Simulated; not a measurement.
A crystal relaxed with r2SCAN has space group P2_1/m (No. 11) and a = 4.740 Å, b = 7.202 Å, c = 4.741 Å, β = 95.1°.

```json
{"atom": "Bi", "site": "2e", "x": "0.8670", "y": "0.7500", "z": "0.8676"}
{"atom": "P", "site": "2e", "x": "0.3409", "y": "0.7500", "z": "0.3419"}
{"atom": "Xx", "site": "4f", "x": "0.1877", "y": "0.5828", "z": "0.1884"}
{"atom": "Xx", "site": "2e", "x": "0.3405", "y": "0.2500", "z": "0.6915"}
{"atom": "Xx", "site": "2e", "x": "0.3063", "y": "0.7500", "z": "0.6603"}
```

With r2SCAN the valence top lies at D–B (0.06 of the way from D) and the conduction bottom at B, 4.36 eV higher; the smallest vertical gap, at D–B (0.40 of the way from D), is 4.64 eV. A second conduction valley, at Y₂, lies only 4 meV higher, so their order isn't settled. With HSE06 the valence top lies at D–B (0.06 of the way from D) and the conduction bottom at B, 5.14 eV higher; the smallest vertical gap, at D–B (0.40 of the way from D), is 5.44 eV. A second conduction valley, at Y₂, lies only 5 meV higher, so their order isn't settled. Meshes: r2SCAN 6×4×6, HSE06 4×2×4. r2SCAN's ε∞ is 4.0, 3.7 and 4.0 along x, y and z.

Question: Which element is Xx?
A. Se
B. O
C. Te
D. S

Answer: B. Xx is O: BiPO4 (P2_1/m) from a database structure. Bi is surrounded by 8 O at 2.38–2.75 Å; P is surrounded by 4 O at 1.53–1.55 Å; O is surrounded by 1 P at 1.55 Å and 2 Bi at 2.38–2.42 Å; O is surrounded by 1 P at 1.53 Å and 2 Bi at 2.39–2.74 Å; O is surrounded by 1 P at 1.53 Å and 2 Bi at 2.38–2.75 Å.

No spin polarisation and no zero-point or thermal motion.

Spin-orbit coupling is left out; in compounds of Pb, Bi, Tl or Hg it can lower a gap by up to about 1 eV, split its edges or invert the bands.

Where an edge lies off the special points, it is a point of the mesh or the k point where a search put PBE's edge or least direct gap, reused for the other functionals, whose own edges may lie a little apart.

The meshes of the hybrids are coarse, so their gaps aren't converged to the digits shown.

For a response run the program warns that the ground state's bands aren't all converged, so ε∞ carries an extra error.

Timing: 7 timed runs behind this (inputs of 12 atoms) took 6.3 to 69 s of wall time each (median 42 s), on one NVIDIA H100 GPU, with 2 threads of AMD EPYC 7R13 (Zen 3). For example: r2SCAN single point, 6.3 s; PBE band structure, 11 s; PBE relaxation, 41 s; r2SCAN relaxation, 42 s; HSE06 single point, 55 s. This isn't a like-for-like benchmark. The hosts were shared, so the times are rough. The program was a development build.
